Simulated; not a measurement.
**One structure, 3 elements: NiGe, GePd, GePt**

Plane-wave DFT with scalar-relativistic PAW potentials, cutoff 420 eV, Γ-centred meshes chosen by cell and gap, Gaussian smearing with energies taken to zero width. Every cell was relaxed (cell and atoms) in a run of its own, within the symmetry of its start. Functional: PBEsol.

All members share space group Pnma and the same sites; only the element on one set of sites changes (Ni, Pd, Pt). Members needn't be the stable form of their composition. Energies over the elements, where given, are against the elements' standard states in the same functional (H₂, N₂, O₂ and halogens uncorrected, Hg as a solid). The first member:

Space group Pnma (No. 62). a = 5.311 Å, b = 3.440 Å, c = 5.739 Å, α = 90.00°, β = 90.00°, γ = 90.00°
| atom | site | symmetry | x | y | z |
| --- | --- | --- | --- | --- | --- |
| Ni | 4c | .m. | 0.9930 | 0.7500 | 0.1889 |
| Ge | 4c | .m. | 0.8116 | 0.7500 | 0.5884 |

Q: How do size, gap and binding change down the group?

A:
| compound | V (Å³/atom) | a (Å) | b (Å) | c (Å) | energy over elements (eV/atom) |
| --- | --- | --- | --- | --- | --- |
| NiGe | 13.11 | 5.311 | 3.440 | 5.739 | -0.374 |
| GePd | 15.82 | 5.764 | 3.529 | 6.222 | -0.514 |
| GePt | 16.18 | 5.741 | 3.700 | 6.092 | -0.507 |

Over the series the volume grows at each step down the group; all are metallic on the mesh; binding against the elements is strongest for Pd. Pt is hardly larger than Pd here (16.18 against 15.82 Å³/atom), as one expects from the lanthanide contraction and relativistic shrinking of 6s.

Spin-orbit coupling is left out, which matters for the bands of heavy elements. Spin polarisation was left out, and a magnetic state may lie lower.

Cost: 7 timed runs behind this needed 0.92 s to 5.9 min of wall time each (median 17 s), on 1 to 4 threads of various AMD EPYC and Arm Neoverse processors (where recorded). Launch command of the longest: `dft run input.yaml --threads 2 --pin off --max-ram 5120MiB --backend cpu --events-out ev --progress --plain --runs-dir out`. Some hosts were shared, so the times are rough. The program was a development build.
